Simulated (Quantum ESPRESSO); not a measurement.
Crystal: BP.

```
CELL_PARAMETERS angstrom
3.18832 0.00000 0.00000
-1.59416 2.76116 0.00000
0.00000 0.00000 5.29007
ATOMIC_POSITIONS crystal
P 0.33333 0.66667 0.37459
P 0.66667 0.33333 0.87459
B 0.33333 0.66667 0.00041
B 0.66667 0.33333 0.50041
```

Measurements of this composition are mostly on another form, of space group No. 216.

| Item | Value |
| --- | --- |
| Program | Quantum ESPRESSO 7.5 |
| Task | single point |
| Functional | PBE |
| Potentials or basis | SSSP 1.3 efficiency PBE |
| Cutoff | 748 eV |
| Density cutoff | 5987 eV |
| k mesh | 10 × 10 × 5 |
| Occupations | fermi-dirac, width 0.05 eV |
| Spin | no spin polarisation |

On this cell: pressure 1.6 GPa; largest force 0.005 eV/Å; band gap on the k mesh 1.17 eV, indirect (least direct gap 2.74 eV).

The same run follows on a disturbed copy (atoms moved at random, drawn with an rms of 0.05 Å):

```
CELL_PARAMETERS angstrom
3.18832 0.00000 0.00000
-1.59416 2.76116 0.00000
0.00000 0.00000 5.29007
ATOMIC_POSITIONS crystal
P 0.32402 0.66272 0.37485
P 0.66348 0.33702 0.88026
B 0.32937 0.66550 0.00732
B 0.67189 0.33447 0.50038
```

What does the disturbed cell give?

The energy moves by +7.8 meV/atom; pressure 1.8 GPa; largest force 0.896 eV/Å; band gap on the k mesh 0.99 eV, indirect (least direct gap 2.46 eV).

Forces on the atoms (eV/Å):
```
P    0.712  0.292  0.459
P    0.150 -0.246 -0.355
B   -0.127  0.209 -0.476
B   -0.735 -0.255  0.372
```

Stress tensor (GPa, compression positive):
```
 2.41  0.77 -0.91
 0.77  1.13 -0.08
-0.91 -0.08  1.98
```

Caveats: an odd mesh through Γ misses points on the zone boundary, where band edges often lie.

Of two timed runs behind this (PBE single point; inputs of 4 atoms), the shorter took 28 s of wall time and the longer 2 min, on one thread of Arm Neoverse V1. Launch command of the longer: `OMP_NUM_THREADS=1 pw.x -in pw.in > pw.out`. The hosts were shared, so the times are rough.
